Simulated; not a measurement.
Crystal: Al2O3.

```
Al O
1.0
     4.43348   -2.86990    0.00000
     4.43348    2.86990    0.00000
    -2.18855    0.00000    4.65786
Al O
4 6
Direct
  0.74202 0.92725 0.41896
  0.25798 0.07275 0.58104
  0.92725 0.74202 0.91896
  0.07275 0.25798 0.08104
  0.39269 0.18062 0.35495
  0.95736 0.04264 0.25000
  0.81938 0.60731 0.14505
  0.60731 0.81938 0.64505
  0.04264 0.95736 0.75000
  0.18062 0.39269 0.85495
```

The cell comes from a database or a generator and needn't be the stable form of this composition.

Below is the output of the program for this cell. Logs are shortened: lines on timing, memory, paths and dates and some standing lists are left out, and cuts for length are marked.

```text
Warning: RAYON_NUM_THREADS=4 ignored (pool sized by the plan → 4); use --threads N
scf.n_extra_bands = 25 over 24 filled bands (N_el = 48.0): the run solves 49 bands
Engine: dft, aarch64-unknown-linux-gnu
Pseudopotentials: kind: paw
Pseudopotential: Al, paw, valence charge 3, recommended cutoff 420 eV (normal), Al.paw
Pseudopotential: O, paw, valence charge 6, recommended cutoff 420 eV (normal), O.paw
Functional definition: PBEsol
  exchange = pbesol_x
  correlation = pbesol_c
Crystal: 10 atoms, lattice volume = 118.530 Å³
Basis set: ecut = 420 eV, 2313 PW (Γ), exchange–correlation on 72×72×72 points (8 copies of the dense FFT grid, shifted against one another)
Bands: 49, of which v1, the nominal top of the filled ones, is band 24 counted from 1 (23 counted from 0)
Symmetry: 4 space group operations
Space group: C2/c (ITA 15), of the structure as read, at distance tolerance 4.9e-5 Å
k-points: 68 of 216
Non-local potential: Al, projectors of the file, l = 0: 2, l = 1: 2, l = 2: 1
Non-local potential: O, projectors of the file, l = 0: 2, l = 1: 2, l = 2: 1
PAW form: soft (Blöchl's): semilocal exchange-correlation on the pseudo side does not see the compensation charge
[... 28 lines left out ...]
  E_nonlocal   = 327.605647
  E_hartree    = 1029.087630
  E_xc         = -601.118419
  E_vxc        = -685.969968  (∫ρ·V_xc dr)
  E_paw        = -2736.618872  (= ΣΔE_a)
  E_vpaw       = -232.742844  (= ΣTr[D̂ρ^β])
  E_aug_tail   = 0.014989  (compensation charges beyond the density's cutoff)
  E_ewald      = -1900.683675
  E_core_change = 0.288284  (= ΣΔE_core)
  E_smearing   = -0.000000  (= −TS)
  E_closure    = 0.000000  (closes the sum)
  Σ components = -5477.315855   (vs F -5477.315855, Δ=0.00e0)
--- Forces (eV/Å), atoms counted from 1 ---
  atom   1  Al    -0.00123978    -0.04884602     0.02662186
  atom   2  Al     0.00123978     0.04884602    -0.02662186
  atom   3  Al    -0.00123978     0.04884602     0.02662186
  atom   4  Al     0.00123978    -0.04884602    -0.02662186
  atom   5  O     -0.10099418    -0.06507121    -0.03043137
  atom   6  O      0.00000000    -0.06581236     0.00000000
  atom   7  O      0.10099418    -0.06507121     0.03043137
  atom   8  O      0.10099418     0.06507121     0.03043137
  atom   9  O      0.00000000     0.06581236     0.00000000
  atom  10  O     -0.10099418     0.06507121    -0.03043137
  max |Σ_I F_I| component: 1.39e-17 eV/Å
--- Stress (GPa, compression-positive) ---
       -2.878123       0.000000       0.571461
        0.000000      -2.439094       0.000000
        0.571450       0.000000      -2.534473
  P = ⅓ Tr σ = -2.6172 GPa (-26.172 kbar)
--- Band table (eV; the first three rows and the last of 68) ---
  k-point 0: bands = ["-14.9366", "-13.4153", "-13.2396", "-13.1406", "-12.8154", "-12.4060", "-2.8637", "-2.6479", "-1.4184", "-1.0690", "-0.5679", "-0.2564", "0.4612", "0.7765", "0.8133", "1.6341", "1.8850", "2.1474", "2.4961", "2.5345", "2.8628", "2.8824", "3.3971", "3.4875", "7.9718", "11.7504", "12.6145", "12.7465", "12.9455", "13.2277", "13.3502", "13.8081", "14.7991", "15.1658", "15.9888", "16.3860", "16.6415", "17.2094", "17.4648", "17.5443", "17.6370", "17.6903", "19.0688", "19.7527", "20.8672", "20.9360", "21.0347", "21.9783", "22.2261"]
  k-point 1: bands = ["-14.8552", "-13.5614", "-13.2478", "-13.1383", "-12.7677", "-12.4184", "-2.6798", "-2.6324", "-1.4666", "-1.0597", "-0.4509", "-0.3249", "0.5218", "0.7475", "1.1639", "1.5412", "1.6817", "1.9202", "2.2351", "2.6402", "2.8638", "2.8740", "3.3360", "3.4285", "8.4007", "11.8163", "12.2578", "12.4636", "12.8755", "12.9265", "13.8148", "14.3118", "14.8149", "15.4566", "15.7572", "16.1682", "16.9274", "16.9339", "17.2211", "17.5440", "17.7224", "17.9250", "18.9005", "19.3780", "20.4853", "20.5960", "21.1425", "21.9007", "22.0011"]
  k-point 2: bands = ["-14.6233", "-13.8925", "-13.2486", "-13.1704", "-12.6599", "-12.4627", "-2.5802", "-2.4234", "-1.3497", "-0.8135", "-0.4427", "-0.1561", "0.1886", "0.8395", "1.0470", "1.5262", "1.6947", "1.7016", "1.9144", "2.5541", "2.8450", "2.9277", "3.2496", "3.2681", "9.3768", "11.4138", "11.7441", "11.9793", "12.9872", "13.3339", "14.2468", "14.6683", "14.9706", "15.1657", "15.8877", "16.1750", "16.9062", "16.9345", "16.9891", "17.1860", "17.8625", "18.0851", "18.7400", "18.9607", "19.7652", "19.9684", "21.1530", "21.9273", "22.5894"]
  k-point 67: bands = ["-14.0956", "-14.0956", "-13.3650", "-13.3650", "-12.6630", "-12.6630", "-1.7680", "-1.7680", "-1.1431", "-1.1431", "-0.3525", "-0.3525", "0.6771", "0.6771", "1.2205", "1.2205", "1.6197", "1.6197", "1.7335", "1.7335", "2.7149", "2.7149", "2.8769", "2.8769", "11.0754", "11.0754", "12.3969", "12.3969", "13.5151", "13.5151", "14.0946", "14.0946", "14.8292", "14.8292", "15.4388", "15.4388", "15.8455", "15.8455", "17.7826", "17.7826", "18.2113", "18.2113", "19.1070", "19.1070", "20.6587", "20.6587", "21.8741", "21.8741", "22.1102"]
```

Question: Write the input and the command behind it.

Answer: Band structure with PBEsol, no spin polarisation. The files as run (others can give the same):

input.yaml
```yaml
crystal:
  lattice:
    - [4.4334771845, -2.8698963189, 0.0]
    - [4.4334771845, 2.8698963189, 0.0]
    - [-2.1885524425, 0.0, 4.657856567]
  atoms:
    - { symbol: Al, position: [0.742024, 0.927251, 0.418957] }
    - { symbol: Al, position: [0.257976, 0.072749, 0.581043] }
    - { symbol: Al, position: [0.927251, 0.742024, 0.918957] }
    - { symbol: Al, position: [0.072749, 0.257976, 0.081043] }
    - { symbol: O, position: [0.392686, 0.180622, 0.354953] }
    - { symbol: O, position: [0.957358, 0.042642, 0.25] }
    - { symbol: O, position: [0.819378, 0.607314, 0.145047] }
    - { symbol: O, position: [0.607314, 0.819378, 0.645047] }
    - { symbol: O, position: [0.042642, 0.957358, 0.75] }
    - { symbol: O, position: [0.180622, 0.392686, 0.854953] }
hamiltonian:
  xc: pbesol
  pseudopotentials: { kind: paw }
kpoints:
  mp_grid: { grid: [6, 6, 6] }
  band_path:
    path:
      - [[0.0, 0.0, 0.0], [-0.7620695216, -0.7620695216, -0.2846452816], [-0.398713946, -0.398713946, -0.6248481408], [-0.5, -0.5, -0.5], [-0.5284149221, -0.4715850779, -0.5]]
      - [[-0.4715850779, 0.4715850779, 0.5], [0.0, 0.0, 0.5], [-1.1254250973, -1.1254250973, 1.0555575777], [-0.601286054, -0.601286054, -0.3751518592]]
      - [[0.1254250973, 1.1254250973, -1.0555575777], [-0.2379304784, 0.7620695216, -0.7153547184], [-0.5, 0.5, 0.0], [0.0, 0.0, 0.0], [-0.5, 0.0, -0.5]]
      - [[-0.5, 0.0, 0.0], [0.0, 0.0, 0.0]]
    npoints: 10
scf:
  occupations: { method: fermi_dirac, width: 0.05 }
  n_extra_bands: 25
output:
  forces: true
  stress: true
  eigenvalues: true
  fatbands: true
```

Potentials or basis: built-in PAW.
The run is started by
```bash
$ dft run input.yaml --threads 4 --pin off --max-ram 11264MiB --backend cpu --events-out ev --progress --plain --runs-dir out
```

Caveat: the pressure holds a Pulay correction of +0.7 GPa for the finite cutoff; the PAW data sets come from PBE, with cores solved anew for the run's functional, which leaves a small shift of forces and pressure.

Run time: the PBEsol band structure behind this (10 atoms in its input) needed 16 s of wall time on 4 threads of Arm Neoverse V1, with a peak memory of 0.61 GiB. The host was shared with other jobs. The program was a development build.
